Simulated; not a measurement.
# ZrPRu (P-62m): notebook

Aim: see how the results for ZrPRu move with the level of theory and the settings. Levels: r2SCAN, LDA. Tasks: relaxation of cell and atoms.

Program: an electronic-structure code. These are calculated values, not measurements. Logs are shortened: lines on timing, memory, paths and dates and some standing lists are left out, and cuts for length are marked.

## Step 1: The structure

Symmetry: P-62m, No. 189, hexagonal system. Conventional cell: a = 6.454 Å, b = 6.454 Å, c = 3.801 Å, α = 90.00°, β = 90.00°, γ = 120.00°. Around Ru (site symmetry m2m) lie 4 P at 2.47 to 2.49 Å and 2 Ru at 2.73 Å. Zr (site symmetry m2m) is surrounded by 5 P at 2.68 to 2.72 Å and 6 Ru at 2.90 to 3.01 Å. Around P (site symmetry -62m) lie 6 Ru at 2.47 Å and 3 Zr at 2.68 Å. Around P (site symmetry -6) lie 3 Ru at 2.49 Å and 6 Zr at 2.72 Å.

The cell is a database's computed one.

## Step 2: Relaxation of cell and atoms, r2SCAN

input.yaml

```yaml
crystal:
  lattice:
    - [6.4543810399, 0.0, 0.0]
    - [-3.22719052, 5.5896579463, 0.0]
    - [0.0, 0.0, 3.80104855]
  atoms:
    - { symbol: Ru, position: [0.0, 0.24439269, 0.5] }
    - { symbol: Ru, position: [0.24439269, 0.0, 0.5] }
    - { symbol: Ru, position: [0.75560731, 0.75560731, 0.5] }
    - { symbol: Zr, position: [0.0, 0.58407478, 0.0] }
    - { symbol: Zr, position: [0.58407478, 0.0, 0.0] }
    - { symbol: Zr, position: [0.41592522, 0.41592522, 0.0] }
    - { symbol: P, position: [0.0, 0.0, 0.0] }
    - { symbol: P, position: [0.3333333333, 0.6666666667, 0.5] }
    - { symbol: P, position: [0.6666666667, 0.3333333333, 0.5] }
hamiltonian:
  xc: r2scan
  pseudopotentials: { kind: paw }
kpoints:
  mp_grid: { grid: [5, 5, 7] }
scf:
  occupations: { method: fermi_dirac, width: 0.05 }
output:
  forces: true
  stress: true
  eigenvalues: true
  write_density: true
  write_potential: true
  elf: true
  volumetric_format: npy
relax:
  f_tol: 0.01
  max_steps: 40
  cell: { stress_tol: 0.05 }
```

Potentials or basis: built-in PAW.

Run with:

```
$ dft run input.yaml --threads 4 --pin off --max-ram 11264MiB --backend cpu --events-out ev --progress --plain --runs-dir out
```

Log:

```text
Warning: RAYON_NUM_THREADS=4 ignored (pool sized by the plan → 4); use --threads N
Engine: dft, x86_64-unknown-linux-gnu
Pseudopotentials: kind: paw
Pseudopotential: Ru, paw, valence charge 16, recommended cutoff 500 eV (meta_gga), Ru.paw
Pseudopotential: Zr, paw, valence charge 12, recommended cutoff 500 eV (meta_gga), Zr.paw
Pseudopotential: P, paw, valence charge 5, recommended cutoff 500 eV (meta_gga), P.paw
Functional definition: r2SCAN
  parameter k0 = 0.174
  parameter k1 = 0.065
  parameter a1 = 4.9479
  exchange = r2scan_x(k0 = k0, k1 = k1, a1 = a1)
  correlation = r2scan_c
Crystal: 9 atoms, lattice volume = 137.133 Å³
Basis set: ecut = 500 eV, 3499 PW (Γ), exchange–correlation on 192×192×120 points (64 copies of the dense FFT grid, shifted against one another)
Bands: 60, of which v1, the nominal top of the filled ones, is band 50 counted from 1 (49 counted from 0)
Symmetry: 12 space group operations
Space group: P-62m (ITA 189), of the structure as read, at distance tolerance 5.2e-5 Å
k-points: 20 of 175 (time reversal used)
Non-local potential: Ru, projectors of the file, l = 0: 3, l = 1: 2, l = 2: 2, l = 3: 1
Non-local potential: Zr, projectors of the file, l = 0: 3, l = 1: 2, l = 2: 2, l = 3: 2
Non-local potential: P, projectors of the file, l = 0: 2, l = 1: 2, l = 2: 2
PAW form: soft (Blöchl's): semilocal exchange-correlation on the pseudo side does not see the compensation charge
PAW frozen core: Ru, regenerated for the run's functional (the file was generated under x = pbe(κ = 0.804, μ = 0.2195149727645171), c = pbe(β = 0.06672455060314922))
PAW frozen core: Zr, regenerated for the run's functional (the file was generated under x = pbe(κ = 0.804, μ = 0.2195149727645171), c = pbe(β = 0.06672455060314922))
PAW frozen core: P, regenerated for the run's functional (the file was generated under x = pbe(κ = 0.804, μ = 0.2195149727645171), c = pbe(β = 0.06672455060314922))
PAW one-centre angular grid: Ru, 590 points (default); XC on 160 Gauss nodes
PAW one-centre angular grid: Zr, 590 points (default); XC on 160 Gauss nodes
PAW one-centre angular grid: P, 302 points (default); XC on 160 Gauss nodes
Initial density: superposition of atomic densities (neutral atoms: chi_scale 0, normalization atom), corrected by the library's trained network
Initial wavefunctions: pseudopotential atomic-orbital guess
Functional: x = r2scan, c = r2scan; τ floored in thin density (d = 2e-4 eV/Å³)
SCF iter   1: F=—  HF=-32545.424430 eV  |F-HF|=—  |Δ(HF+E_count)|=         —  Δρ=1.37e-2  dr2=5.39e-1  dr2_τ=1.07e-1  ethr=1.77e-3  ⟨swp⟩=6.1  Hψ=4480  notcnv=0  defer=2
preconditioner: auto → Kerker (q_TF=auto, 2.584 Å⁻¹)  [metal: Δε(μ)=0.023 eV  Ē_g=6.562 eV  σ=0.050 eV  W_gap=0.11  n_scr=44 (ndim 8)  ℏωp=22.6 eV  f_vac=0.000  D(μ)=7.18/eV (n_scr^D=68)]
SCF iter   2: F=—  HF=-32545.552239 eV  |F-HF|=—  |Δ(HF+E_count)|=   1.28e-1  Δρ=6.64e-3  dr2=4.26e-2  dr2_τ=1.86e-2  ethr=5.44e-4  ⟨swp⟩=3.0  Hψ=2166  notcnv=0  defer=43
SCF iter   3: F=—  HF=-32545.557002 eV  |F-HF|=—  |Δ(HF+E_count)|=   4.76e-3  Δρ=3.38e-3  dr2=1.82e-2  dr2_τ=5.46e-4  ethr=4.30e-5  ⟨swp⟩=2.5  Hψ=1940  notcnv=0  defer=43
SCF iter   4: F=—  HF=-32545.557385 eV  |F-HF|=—  |Δ(HF+E_count)|=   3.83e-4  Δρ=6.30e-4  dr2=3.75e-4  dr2_τ=4.03e-5  ethr=1.84e-5  ⟨swp⟩=2.5  Hψ=1964  notcnv=0  defer=43
SCF iter   5: F=—  HF=-32545.557610 eV  |F-HF|=—  |Δ(HF+E_count)|=   2.25e-4  Δρ=2.69e-4  dr2=2.23e-4  dr2_τ=1.09e-5  ethr=3.78e-7  ⟨swp⟩=2.0  Hψ=1972  notcnv=0  defer=43
SCF iter   6: F=—  HF=-32545.557638 eV  |F-HF|=—  |Δ(HF+E_count)|=   2.80e-5  Δρ=4.87e-5  dr2=2.86e-6  dr2_τ=1.40e-7  ethr=2.25e-7  ⟨swp⟩=2.0  Hψ=1592  notcnv=0  defer=43
SCF iter   7: F=—  HF=-32545.557645 eV  |F-HF|=—  |Δ(HF+E_count)|=   6.89e-6  Δρ=1.66e-5  dr2=4.93e-7  dr2_τ=2.00e-8  ethr=2.89e-9  ⟨swp⟩=2.0  Hψ=2023  notcnv=0  defer=43
SCF iter   8: F=-32545.557645 eV  HF=-32545.557645 eV  |F-HF|=6.33e-9  |Δ(HF+E_count)|=   3.72e-7  Δρ=2.88e-6  dr2=1.13e-8  dr2_τ=6.40e-10  ethr=1.01e-10  ⟨swp⟩=15.2  Hψ=8750  notcnv=0
SCF 1 converged in 8 iterations: F = -32545.557645 eV  dr2 = 1.13e-8
[... 44 lines left out ...]
SCF 5 converged in 5 iterations: F = -32545.558166 eV  dr2 = 3.10e-11
relax step   5: F+E_penalty+E_count = -32545.55816650 eV  Δ(F+E_penalty+E_count) = +8.580e-5 eV  max|allowed force component| = 1.917e-3 eV/Å  Δτ_max = 0.0000 Å  P = -0.005 GPa  Ω = 137.004 Å³  stress off target by 1.32e-2 GPa  SCF on the basis re-selected at this cell (its energy is not comparable with the rows above)  (5 SCF iters)
basis re-selected at this cell: Δ(F+E_penalty+E_count) = +8.580e-5 eV, ΔP = -0.000 GPa vs the last step (what re-selecting the basis moved, of the pressure what is left beyond the Pulay correction that the steps carried, after the strain that the cell walked since its last selection, with what the two solves' SCF thresholds leave and, on support functions, any second-order correction that the steps lacked; it is no measure of the basis error at this ecutwfc). This SCF's stress stands 1.32e-2 GPa from its target on what of the cell is left free (relax.cell.stress_tol is 5.00e-2 GPa) and its largest allowed force component is 1.92e-3 eV/Å (relax.f_tol is 1.00e-2 eV/Å): within both
SCF converged after 5 iterations
Free energy (F): -32545.558166 eV
Harris-Foulkes:  -32545.558166 eV  (|F-HF|=0.00e0)
Internal energy: -32545.500940 eV  (E = F + TS)
E sigma→0 (E₀):  -32545.529553 eV
Entropy (-TS):   -0.057226 eV (-6.358 meV/atom)
Fermi energy:    18.095247 eV
--- Per-component energies (eV) ---
  E_band       = -493.519686
  E_kinetic    = 2777.101350
  E_local      = -6896.562376  (includes V_loc(G=0)·N_el)
  E_nonlocal   = 1363.541696
  E_hartree    = 2379.842435
  E_xc         = -1207.254790
  E_vxc        = -1647.581117  (∫ρ·V_xc dr)
  E_paw        = -21078.178140  (= ΣΔE_a)
  E_vpaw       = -953.248085  (= ΣTr[D̂ρ^β])
  E_aug_tail   = 0.000302  (compensation charges beyond the density's cutoff)
  E_vtau       = 103.543926  (kinetic-family band-sum trace: ∫τ·v_τ [+ j·A + Jᵃ·Aᵃ] dr)
  E_ewald      = -9882.291799
  E_core_change = -1.699618  (= ΣΔE_core)
  E_smearing   = -0.057226  (= −TS)
  E_closure    = -0.000000  (closes the sum)
  Σ components = -32545.558166   (vs F -32545.558166, Δ=0.00e0)
--- Forces (eV/Å), atoms counted from 1 ---
  atom   1  Ru    -0.00095830     0.00165983     0.00000000
  atom   2  Ru     0.00191661     0.00000000     0.00000000
  atom   3  Ru    -0.00095830    -0.00165983     0.00000000
  atom   4  Zr    -0.00015131     0.00026208     0.00000000
  atom   5  Zr     0.00030263     0.00000000     0.00000000
  atom   6  Zr    -0.00015131    -0.00026208     0.00000000
  atom   7  P     -0.00000000     0.00000000     0.00000000
  atom   8  P     -0.00000000    -0.00000000     0.00000000
  atom   9  P      0.00000000     0.00000000     0.00000000
  max |Σ_I F_I| component: 7.24e-17 eV/Å
--- Stress (GPa, compression-positive) ---
       -0.001616       0.000000       0.000000
        0.000000      -0.001616       0.000000
        0.000000       0.000000      -0.013240
  P = ⅓ Tr σ = -0.0055 GPa (-0.055 kbar)
--- Band table (eV; the first three rows and the last of 20) ---
  k-point 0: bands = ["-56.6912", "-56.6509", "-56.6509", "-32.7092", "-32.6648", "-32.6648", "-26.2984", "-26.0687", "-26.0687", "-25.8977", "-25.8977", "-25.8566", "-25.8308", "-25.7811", "-25.7811", "-10.3986", "-10.1876", "-10.1876", "-10.1077", "-10.0435", "-10.0435", "-9.9946", "-9.8973", "-9.8973", "4.6128", "5.8253", "6.5777", "11.6135", "11.6135", "11.7625", "12.3073", "12.3073", "12.8493", "13.4476", "13.6853", "13.6853", "14.4566", "14.4566", "15.0190", "15.1243", "15.1243", "15.5390", "15.7342", "15.7342", "16.0151", "16.0151", "17.5380", "18.0141", "18.0141", "18.0762", "18.6292", "18.9666", "18.9666", "19.4840", "19.6434", "19.6434", "20.4532", "20.8930", "20.8930", "21.2262"]
  k-point 1: bands = ["-56.6910", "-56.6508", "-56.6508", "-32.7084", "-32.6633", "-32.6633", "-26.2980", "-26.0694", "-26.0694", "-25.8974", "-25.8974", "-25.8563", "-25.8331", "-25.7844", "-25.7844", "-10.3925", "-10.1831", "-10.1831", "-10.1402", "-10.0651", "-10.0651", "-9.9941", "-9.8955", "-9.8955", "4.8089", "5.8948", "6.4620", "11.7062", "11.7999", "11.7999", "12.4476", "12.4476", "12.9830", "13.1660", "13.4878", "13.4878", "14.4704", "14.4704", "14.7686", "14.7875", "14.7875", "15.4253", "15.7109", "15.7109", "16.5680", "16.5680", "17.6916", "17.9194", "18.0992", "18.0992", "18.7329", "18.8536", "18.8536", "19.6913", "19.6913", "19.7310", "20.0282", "20.5235", "20.5235", "20.9457"]
  k-point 2: bands = ["-56.6908", "-56.6506", "-56.6506", "-32.7065", "-32.6599", "-32.6599", "-26.2972", "-26.0709", "-26.0709", "-25.8966", "-25.8966", "-25.8556", "-25.8384", "-25.7917", "-25.7917", "-10.3787", "-10.2123", "-10.1730", "-10.1730", "-10.1131", "-10.1131", "-9.9928", "-9.8915", "-9.8915", "5.3001", "6.0546", "6.2178", "11.5839", "12.2210", "12.2210", "12.2833", "12.6711", "12.6711", "13.0784", "13.0784", "13.2712", "14.5720", "14.5864", "14.5864", "14.7567", "14.7567", "15.5069", "15.8578", "15.8578", "16.7560", "16.7560", "17.1832", "17.7767", "18.0185", "18.0185", "18.7825", "18.9891", "18.9891", "19.2320", "19.6889", "19.6889", "20.0774", "20.0774", "20.5082", "21.8749"]
  k-point 19: bands = ["-56.6905", "-56.6505", "-56.6505", "-32.6856", "-32.6760", "-32.6580", "-26.2950", "-26.0717", "-26.0697", "-25.9004", "-25.8986", "-25.8525", "-25.8479", "-25.7957", "-25.7943", "-10.2600", "-10.2173", "-10.1955", "-10.1830", "-10.1593", "-10.0998", "-10.0046", "-9.9965", "-9.9284", "5.8482", "6.0873", "6.1479", "10.7144", "11.7353", "11.9200", "12.6901", "12.7004", "12.9862", "13.0924", "13.2953", "13.4120", "14.7823", "15.1166", "15.1445", "15.2985", "15.3679", "15.5925", "15.5947", "15.9479", "16.0291", "16.3866", "16.5713", "16.5752", "17.2476", "17.2543", "18.7482", "19.4639", "20.0230", "20.2257", "20.2591", "20.5538", "20.5919", "21.1823", "21.1912", "21.5085"]
--- Relaxed structure (4 steps of the walk, 4 accepted, 1 SCFs on fresh bases) ---
  F+E_penalty+E_count = -32545.55816650 eV   max|allowed force component| = 1.917e-3 eV/Å   (the final SCF, on the basis selected at the relaxed cell)
  cell:  # Å, volume = 137.0036 Å³
    - [6.446897435743747, 2.8834252288071853e-11, -4.017563526893509e-35]
    - [-3.2234487178968436, 5.583176954932423, -2.7752723404686924e-35]
    - [-2.3659827214844448e-35, -3.253226242041112e-35, 3.8062714256443977]
  atoms:
    - { symbol: Ru, position: [-2.7755575615628914e-17, 0.24482106623849248, 0.5] }
    - { symbol: Ru, position: [0.24482106623849245, -7.727264404116093e-21, 0.5] }
    - { symbol: Ru, position: [0.7551789337615076, 0.7551789337615076, 0.5] }
    - { symbol: Zr, position: [-1.6653345369377348e-16, 0.5837572426923558, 0.0] }
    - { symbol: Zr, position: [0.5837572426923558, -1.0653172271261997e-20, 0.0] }
    - { symbol: Zr, position: [0.41624275730764426, 0.4162427573076443, 1.3363823550460978e-51] }
    - { symbol: P, position: [1.136214268052142e-21, -9.159493553120473e-21, -9.055679078826712e-72] }
    - { symbol: P, position: [0.33333333333333326, 0.6666666666666669, 0.5] }
    - { symbol: P, position: [0.6666666666666667, 0.3333333333333333, 0.5] }
```

It took 93 s on 4 threads of Intel Xeon at 2.50GHz (Skylake/Cascade Lake), shared host; peak memory 0.88 GiB.

Results:

- Free energy: -32545.5582 eV
- Relaxed volume: 15.22 Å³/atom
- Relaxed cell: a = 6.447 Å, b = 6.447 Å, c = 3.806 Å, α = 90.00°, β = 90.00°, γ = 120.00°
- Space group after relaxing (to 0.05 Å): P-62m (No. 189)
- Energy gained by relaxing: 0.1 meV/atom
- Ionic steps: 5
- Pressure after relaxing: 0.0 GPa
- Band gap on the k mesh: none (metal or under the smearing width)

The path:
```csv
step,energy change (eV),largest force (eV/Å),volume (Å³)
1,0.0000,0.0470,137.13
2,-0.0005,0.0176,136.88
3,-0.0006,0.0033,136.98
4,-0.0006,0.0019,137.00
5,-0.0005,0.0019,137.00
```

Final structure:
```cif
data_structure
_symmetry_space_group_name_H-M 'P 1'
_symmetry_Int_Tables_number 1
_cell_length_a 6.4469
_cell_length_b 6.4469
_cell_length_c 3.8063
_cell_angle_alpha 90.000
_cell_angle_beta 90.000
_cell_angle_gamma 120.000
_cell_volume 137.00
loop_
_atom_site_label
_atom_site_type_symbol
_atom_site_fract_x
_atom_site_fract_y
_atom_site_fract_z
_atom_site_occupancy
Ru1 Ru 0.00000 0.24482 0.50000 1
Ru2 Ru 0.24482 0.00000 0.50000 1
Ru3 Ru 0.75518 0.75518 0.50000 1
Zr1 Zr 0.00000 0.58376 0.00000 1
Zr2 Zr 0.58376 0.00000 0.00000 1
Zr3 Zr 0.41624 0.41624 0.00000 1
P1 P 0.00000 0.00000 0.00000 1
P2 P 0.33333 0.66667 0.50000 1
P3 P 0.66667 0.33333 0.50000 1
```

Caveat: the plane-wave basis is chosen anew once the cell has moved, so the energies of steps on either side of that aren't comparable; the PAW data sets come from PBE, with cores solved anew for the run's functional, which leaves a small shift of forces and pressure.

(Part 1 of 2 ends here.)
